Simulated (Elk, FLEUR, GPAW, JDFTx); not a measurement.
One calculation of ZnS, 4 ways

```
Zn S
1.0
     0.00000    2.70200    2.70200
     2.70200    0.00000    2.70200
     2.70200    2.70200    0.00000
Zn S
1 1
Cartesian
  4.0530 4.0530 4.0530
  0.0000 0.0000 0.0000
```

Alike in all runs: task equation of state; functional PBEsol; k mesh 9 × 9 × 9; occupations fermi-dirac, width 0.05 eV; no spin polarisation; no spin-orbit coupling.

```json
{"program and potentials": "Elk, all-electron APW+lo, large basis", "plane-wave cutoff (eV)": "-", "notes": "-", "equilibrium volume (Å³/atom)": "19.22", "bulk modulus (GPa)": "78.9"}
{"program and potentials": "FLEUR, all-electron, FLAPW", "plane-wave cutoff (eV)": "-", "notes": "-", "equilibrium volume (Å³/atom)": "19.21", "bulk modulus (GPa)": "78.9"}
{"program and potentials": "JDFTx, PseudoDojo-SR-PBEsol-0.4.1-standard with smoothed tails", "plane-wave cutoff (eV)": "1143", "notes": "-", "equilibrium volume (Å³/atom)": "19.20", "bulk modulus (GPa)": "78.8"}
{"program and potentials": "GPAW, PAW data sets generated for this functional", "plane-wave cutoff (eV)": "600", "notes": "-", "equilibrium volume (Å³/atom)": "19.22", "bulk modulus (GPa)": "79.0"}
```

The equilibrium volume spans 19.20 (JDFTx, PseudoDojo-SR-PBEsol-0.4.1-standard with smoothed tails) to 19.22 Å³/atom (GPAW, PAW data sets generated for this functional), with all-electron results at 19.21 to 19.22. The bulk modulus spans 78.8 (JDFTx, PseudoDojo-SR-PBEsol-0.4.1-standard with smoothed tails) to 79.0 GPa (GPAW, PAW data sets generated for this functional), with all-electron results at 78.9.

Differences between rows come from potentials, basis sets and numerical settings, since the functional is the same but for its coding. Runs on potential files found faulty are left out.

Wall time of the runs with 2 atoms in the input, where recorded: PBEsol equation of state in GPAW, 56 s on one thread of AMD EPYC 9R45 (Zen 5). Each time covers all that its run computed. The hosts were shared with other jobs, which can slow a run.
